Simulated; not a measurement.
# Th3Sb4 — Sb-121 nuclear quadrupole resonance

Cell: a structure deposited in the COD whose atoms were relaxed with PBE, the cell held.

Space group I-43d (No. 220); a = 9.3840 Å.

```
site  Wyckoff  site symmetry       x       y       z
  Th      12a           -4..  0.3750  0.0000  0.2500
  Sb      16c            .3.  0.0799  0.0799  0.0799
```

One atom of each set is listed; the run and its k-mesh use a cell of 14 atoms with edges of 8.13, 8.13, 8.13 Å.

The numbers come from a DFT calculation (PBE, plane waves and PAW, scalar-relativistic, 420 eV cutoff, Γ-centred 5×5×5 k-points, Fermi–Dirac smearing 0.05 eV).

Sb-121: I = 5/2, Q = -543.0 mb (year-2017 value). Static lattice, zero field.

Q: At which frequencies do the Sb-121 NQR lines lie?

A: For I = 5/2 and η = 0 the lines are 3|C_Q|/20 and twice that; η pulls their ratio below 2.

| site | atoms | V_zz (10²¹ V/m²) | C_Q (MHz) | η | line frequencies (MHz) |
| --- | --- | --- | --- | --- | --- |
| Sb | 8 | -3.55 | 46.6 | 0.00 | 7.00, 14.0 |

Q: And for 123Sb (I = 7/2, Q = -692.0 mb) on Sb?

A: C_Q scales with Q to 59.4 MHz, with lines at 4.25, 8.49, 12.7 MHz.

An axis of threefold or higher order runs through Sb, so V_zz lies along it and η is zero.

With no gap above 0.1 eV, as in a metal, the gradients converge slowly in k; expect changes of a tenth or more on a denser mesh. Without spin–orbit coupling the gradients at and beside Th can be off by some per cent, at some sites by more. With these PAW files V_zz is typically within 2 to 3 % of all-electron values, but misses above 10 % occur on Sb. Semilocal functionals make gaps too small and can close them, so the real compound need not be a metal.

Cost: a run of the calculation behind this (14 atoms in its input) needed 2.8 min of wall time on one thread of Arm Neoverse V2. The command was `dft run input.yaml --threads 1 --pin off --max-ram 3072MiB --backend cpu --events-out ev --progress --plain --runs-dir out`. The host was shared with other jobs. The program was a development build.
